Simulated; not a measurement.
V: checking an input

System: V, a measured crystal structure (space group Im-3m); the cell holds 1 atom. Source: COD entry 9012770, which need not be the ambient phase.

These are results of DFT, PBE, PAW, plane waves, scalar-relativistic, not measurements.

```yaml
crystal:
  lattice:
    - [-1.51205, 1.51205, 1.51205]
    - [1.51205, -1.51205, 1.51205]
    - [1.51205, 1.51205, -1.51205]
  atoms:
    - { symbol: V, position: [0.0, 0.0, 0.0], spin: 2.0 }
magnetization:
  spin_polarized: true
hamiltonian:
  xc: pbe
  pseudopotentials: { kind: paw }
basis:
  ecutwfc: 420
kpoints:
  mp_grid: { grid: [12, 12, 12] }
scf:
  occupations: { method: fermi_dirac, width: 0.05 }
  lower_state_search: "off"
  algorithm: density_mixing
  max_iter: 60
  mixing: { algorithm: anderson, ndim: 8, beta: 1.2 }
output:
  forces: true
  stress: true
```

With one magnetic atom in the cell its copies can only be parallel; orders in a larger cell may lie lower. Only one magnetic start was run, with no search, so the state need not be the lowest.

Command:
```sh
dft run input.yaml --threads 2 --pin off --max-ram 5120MiB --backend cpu --events-out ev --progress --plain --runs-dir out
```

Machine: 2 threads of Arm Neoverse V1 (shared host).

Q: Does the program run this input?

A: No, it refuses it: invalid value for `scf.mixing.beta`: must be finite and in (0, 1]; got 1.2

Q: What has to change?

A: The setting at fault is “Anderson, β 1.2, history 8”: with the default settings (MSR1 mixing, preconditioner none) the same cell converges in 17 iterations, non-magnetic, no gap on the k-mesh. Changes that cure it: β lowered to 0.3 (26 iterations).
